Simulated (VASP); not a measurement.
# Mg2Ge (Fm-3m) in VASP: notebook, part 2 of 2

VASP 6.6.1. Earlier steps stand in the parts before.

**3. Relaxation of cell and atoms, PBE**

This run uses another cell than the first one, of 21.53 Å³/atom, 0.975 times its volume.

The input, INCAR:

```
SYSTEM = Mg2Ge
ALGO = Fast
EDIFF = 1E-6
EDIFFG = -0.01
ENCUT = 600
GGA = PE
IBRION = 2
ISIF = 3
ISMEAR = 0
LASPH = .True.
LCHARG = .False.
LREAL = .False.
LWAVE = .False.
NELM = 60
NSW = 100
PREC = Accurate
SIGMA = 0.01
```

The input, KPOINTS:

```
k-points
0
Gamma
  10 10 10
  0 0 0
```

The input, POSCAR:

```
Mg2Ge
1.0
    0.0000000000      3.1842958900      3.1842958900
    3.1842958900      0.0000000000      3.1842958900
    3.1842958900      3.1842958900      0.0000000000
Mg Ge
2 1
Direct
    0.7500000000      0.7500000000      0.7500000000
    0.2500000000      0.2500000000      0.2500000000
    0.0000000000      0.0000000000      0.0000000000
```

Potentials or basis: VASP PAW PBE potentials, release 64 (Mg, Ge_d).

Command:

```bash
> cat potpaw_PBE.64/Mg/POTCAR potpaw_PBE.64/Ge_d/POTCAR > POTCAR
> mpirun -np 1 vasp_std > vasp.out
```

OUTCAR:

```text
SYSTEM = Mg2Ge
   EDIFF = 1E-6
   EDIFFG = -0.01
   ENCUT = 600
   GGA = PE
   IBRION = 2
   ISIF = 3
   ISMEAR = 0
   LASPH = .True.
   LREAL = .False.
   NELM = 60
   NSW = 100
   PREC = Accurate

 ion  position               nearest neighbor table
   1  0.750  0.750  0.750-   3 2.76   3 2.76   3 2.76   3 2.76   2 3.18   2 3.18   2 3.18   2 3.18
                             2 3.18   2 3.18
   2  0.250  0.250  0.250-   3 2.76   3 2.76   3 2.76   3 2.76   1 3.18   1 3.18   1 3.18   1 3.18
                             1 3.18   1 3.18
   3  0.000  0.000  0.000-   1 2.76   2 2.76   1 2.76   1 2.76   1 2.76   2 2.76   2 2.76   2 2.76

  LATTYP: Found a face centered cubic cell.
 ALAT       =     6.3685917800

  Lattice vectors:

 A1 = (   0.0000000000,   3.1842958900,   3.1842958900)
 A2 = (   3.1842958900,   0.0000000000,   3.1842958900)
 A3 = (   3.1842958900,   3.1842958900,   0.0000000000)

Analysis of symmetry for initial positions (statically):
=====================================================================
 Subroutine PRICEL returns:
 Original cell was already a primitive cell.

[... 239 lines left out ...]
      9       3.4355      2.00000
     10       4.3938      0.00000
     11       6.2279      0.00000
     12       6.2279      0.00000
     13       6.2280      0.00000
[... 354 lines left out ...]
  band No.  band energies     occupation
      1     -20.2665      2.00000
      2     -20.2642      2.00000
      3     -20.2642      2.00000
      4     -20.2489      2.00000
      5     -20.2477      2.00000
      6      -5.0574      2.00000
      7      -0.3277      2.00000
      8       1.3931      2.00000
      9       1.7590      2.00000
     10       4.2741      0.00000
     11       4.8259      0.00000
     12       8.9121      0.00000
     13       9.2337      0.00000

 [... further k-points ...]

------------------------ aborting loop because EDIFF is reached ----------------------------------------

  FORCE on cell =-STRESS in cart. coord.  units (eV):
  Direction    XX          YY          ZZ          XY          YZ          ZX
  --------------------------------------------------------------------------------------
  -------------------------------------------------------------------------------------
  Total       -0.0080777     -0.0080777     -0.0080777     -0.0000000      0.0000000     -0.0000000
  in kB       -0.1960519     -0.1960519     -0.1960519     -0.0000000      0.0000000     -0.0000000
  external PRESSURE =      -0.1960519 kB  Pullay stress =       0.0000000 kB

 VOLUME and BASIS-vectors are now :
 -----------------------------------------------------------------------------
  energy-cutoff  :      600.00
  volume of cell :       66.01
      direct lattice vectors                 reciprocal lattice vectors
     0.000000000  3.207734121  3.207734121    -0.155873268  0.155873268  0.155873268
     3.207734121  0.000000000  3.207734121     0.155873268 -0.155873268  0.155873268
     3.207734121  3.207734121 -0.000000000     0.155873268  0.155873268 -0.155873268

 POSITION                                       TOTAL-FORCE (eV/Angst)
 -----------------------------------------------------------------------------------
      4.81160      4.81160      4.81160        -0.000000     -0.000000     -0.000000
      1.60387      1.60387      1.60387         0.000000      0.000000      0.000000
      6.41547      6.41547      6.41547        -0.000000      0.000000     -0.000000
 -----------------------------------------------------------------------------------
    total drift:                                0.000000      0.000000      0.000000

  FREE ENERGIE OF THE ION-ELECTRON SYSTEM (eV)
  ---------------------------------------------------
  free  energy   TOTEN  =        -8.3620156188 eV

  energy  without entropy=       -8.3620156188  energy(sigma->0) =       -8.36201562

 reached required accuracy - stopping structural energy minimisation
```

OSZICAR:

```text
N       E                     dE             d eps       ncg     rms          rms(c)
DAV:   1     0.828102072228E+02    0.82810E+02   -0.97139E+03  1307   0.247E+03
DAV:   2     0.192966207504E+01   -0.80881E+02   -0.77568E+02  1282   0.461E+02
DAV:   3    -0.853470952741E+01   -0.10464E+02   -0.10328E+02  1527   0.107E+02
[... 16 lines left out ...]
RMM:   4    -0.836193316903E+01    0.16559E-02   -0.49216E-03  1402   0.101E+00    0.927E-02
RMM:   5    -0.836200796562E+01   -0.74797E-04   -0.10656E-03  1351   0.278E-01    0.655E-02
RMM:   6    -0.836201244522E+01   -0.44796E-05   -0.17122E-04  1368   0.184E-01    0.108E-02
RMM:   7    -0.836201511557E+01   -0.26703E-05   -0.45312E-05  1408   0.674E-02    0.625E-03
RMM:   8    -0.836201561881E+01   -0.50325E-06   -0.52487E-06  1080   0.274E-02
   2 F= -.83620156E+01 E0= -.83620156E+01  d E =-.518473E-02
```

Wall time 67 s (1 thread of Intel Xeon Platinum 8259CL at 2.50GHz (Skylake/Cascade Lake), shared host); peak memory 0.24 GiB.

What came out:

- Free energy: -8.3620 eV
- Relaxed volume: 22.00 Å³/atom
- Relaxed cell: a = 4.536 Å, b = 4.536 Å, c = 4.536 Å, α = 60.00°, β = 60.00°, γ = 60.00°
- Space group after relaxing (to 0.05 Å): Fm-3m (No. 225)
- Energy gained by relaxing: 1.7 meV/atom
- Ionic steps: 2
- Pressure after relaxing: 0.0 GPa
- Band gap on the k mesh: 0.16 eV, indirect (least direct gap 0.96 eV)

The path:
```tsv
step	energy change (eV)	largest force (eV/Å)	pressure (GPa)	volume (Å³)
1	0.0000	0.0000	1.14	64.58
2	-0.0052	0.0000	-0.02	66.01
```

Final structure:
```
CELL_PARAMETERS angstrom
0.00000 3.20773 3.20773
3.20773 0.00000 3.20773
3.20773 3.20773 0.00000
ATOMIC_POSITIONS crystal
Mg 0.75000 0.75000 0.75000
Mg 0.25000 0.25000 0.25000
Ge 0.00000 0.00000 0.00000
```

**4. Single point, PBE**

This run uses another cell than the first one, of 21.53 Å³/atom, 0.975 times its volume.

The input, INCAR:

```
PREC = Accurate ; ENCUT = 520
EDIFF = 1E-7 ; ISMEAR = 0
SIGMA = 0.1 ; LREAL = False
LASPH = True ; NELM = 80
ALGO = Normal ; ISIF = 2
LWAVE = False ; LCHARG = False
GGA = PE ; NBANDS = 16
```

The input, KPOINTS:

```
Automatic mesh
0
Gamma
  6 6 6
```

POSCAR is that of step 3.

Command:

```bash
> cat potpaw_PBE.64/Mg/POTCAR potpaw_PBE.64/Ge_d/POTCAR > POTCAR
> mpirun -np 1 vasp_std > vasp.out
```

Run time: 18 s. Hardware: 1 thread of Intel Xeon Platinum 8259CL at 2.50GHz (Skylake/Cascade Lake), shared host; peak memory 0.2 GiB.

The run converged. Its results:

```yaml
Free_energy: -8.3319 eV
Pressure: 1.1 GPa
Band_gap_on_the_k_mesh: 0.13 eV, indirect (least direct gap 1.08 eV)
```

Levels at points of the mesh, in eV from the valence-band top:
```csv
k point,band 6,band 7,band 8,band 9,band 10,band 11,band 12,band 13
"(0.00, 0.00, 0.00)",-9.78,0.00,0.00,0.00,1.08,2.83,2.83,2.83
"(0.50, 0.00, 0.00)",-8.53,-4.88,-0.74,-0.74,1.03,2.76,2.76,4.85
"(0.50, 0.50, 0.00)",-8.07,-4.55,-2.02,-2.02,0.13,0.56,7.94,7.94
```

A k mesh can miss the band edges.

**5. Overview**

```csv
task,cell,k mesh,cutoff (eV),smearing,gap on the mesh (eV),pressure (GPa)
single point,"Fm-3m, 22.07 Å³/atom",10 × 10 × 10,520,gaussian 0.01 eV,0.16,-0.2
relaxation of cell and atoms,relaxed,10 × 10 × 10,600,gaussian 0.01 eV,0.16,0.0
single point,"Fm-3m, 21.53 Å³/atom",6 × 6 × 6,520,gaussian 0.1 eV,0.13,1.1
```

Alike in all rows: level PBE; potentials or basis VASP PAW PBE potentials, release 64 (Mg, Ge_d); no spin polarisation.

Absolute energies hang on the potentials; compare differences alone.
